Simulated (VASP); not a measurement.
A run of VASP 6.6.1:

File INCAR:

```
SYSTEM = MnCl2
PREC     = Accurate       ! precision mode
ENCUT    = 900            ! plane-wave cutoff, eV
EDIFF    = 1E-8           ! SCF threshold, eV
ISMEAR   = 0              ! smearing method
SIGMA    = 0.05           ! smearing width, eV
LREAL    = .FALSE.        ! projectors in reciprocal space
LASPH    = .TRUE.         ! aspherical terms in the spheres
NELM     = 100            ! most SCF steps
ALGO     = Normal         ! electronic algorithm
ISIF     = 2              ! what is computed and relaxed
LWAVE    = .FALSE.        ! write WAVECAR
LCHARG   = .FALSE.        ! write CHGCAR
ISPIN    = 2              ! spin polarisation
MAGMOM   = 4 0 0          ! initial moments
LORBIT   = 11             ! projections on sites
LMAXMIX  = 4              ! l up to which the mixer works
GGA      = PS             ! functional
ADDGRID  = .FALSE.
```

The input KPOINTS:

```
Automatic mesh
0
G
  11 11 11
  0 0 0
```

POSCAR

```
MnCl2
1.0
    1.8430000000      1.0640565461      5.8233333333
   -1.8430000000      1.0640565461      5.8233333333
    0.0000000000     -2.1281130922      5.8233333333
Mn Cl
1 2
Direct
    0.0000000000      0.0000000000      0.0000000000
    0.7500000000      0.7500000000      0.7500000000
    0.2500000000      0.2500000000      0.2500000000
```

Potentials or basis: VASP PAW PBE potentials, release 64 (Mn_pv, Cl).

Launch:

```console
$ cat potpaw_PBE.64/Mn_pv/POTCAR potpaw_PBE.64/Cl/POTCAR > POTCAR
$ mpirun -np 1 vasp_std > vasp.out
```

Hardware: 1 thread of Intel(R) Xeon(R) Platinum 8559C (Emerald Rapids), on a shared host.

Question: How long does it take, and how much memory?

Answer: Run time: 19 min on 1 thread of Intel(R) Xeon(R) Platinum 8559C (Emerald Rapids) (shared host), peak memory 1.2 GiB. Counts: scf iterations 19, k points 146.
